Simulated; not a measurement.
**ScCu under compression and expansion**

```
Sc Cu
1.0
     3.25600    0.00000    0.00000
     0.00000    3.25600    0.00000
     0.00000    0.00000    3.25600
Sc Cu
1 1
Direct
  0.50000 0.50000 0.50000
  0.00000 0.00000 0.00000
```

The cell is COD entry 1523972, as deposited and not checked against the literature; nothing was relaxed.

Methods: DFT, PBE, all-electron LAPW, scalar-relativistic; DFT, PBE, PAW with the program's default frozen-core files, scalar-relativistic.

For LAPW: a Γ-centred 11×11×11 k mesh, Fermi–Dirac smearing of 0.05 eV, basis error target 0.5 meV/atom, no spin polarisation. PAW takes a cutoff of 420 eV at this cell. The runs share mesh, smearing and spin set-up. Plane-wave (PAW) pressures include the program's estimate of the Pulay term.

The cell above is scaled evenly, with fractional coordinates and shape held.

Task: Estimate the equilibrium volume and bulk modulus that LAPW (all electrons) gives for this fixed shape.

Result: V0 = 17.30 Å³/atom, B0 = 88 GPa, B0′ = 4.2, from a third-order Birch–Murnaghan fit to these pressures:
| V/V(cell) | V (Å³/atom) | P, LAPW (GPa) | P, PAW (GPa) |
| --- | --- | --- | --- |
| 0.9600 | 16.569 | 4.15 | 4.15 |
| 0.9800 | 16.914 | 2.06 | 2.06 |
| 1.0000 | 17.259 | 0.19 | 0.18 |
| 1.0200 | 17.604 | -1.51 | -1.51 |
| 1.0400 | 17.950 | -3.03 | -3.04 |

PAW's V0 lies 0.00 % from the all-electron value and its B0 0.0 %. Symmetry fixes shape and coordinates here, so this is the relaxed modulus.

Cost: 10 timed runs behind this (inputs of 2 atoms) took 3.6 to 19 s of wall time each (median 13 s), on one thread (processor not recorded). The program was a development build.
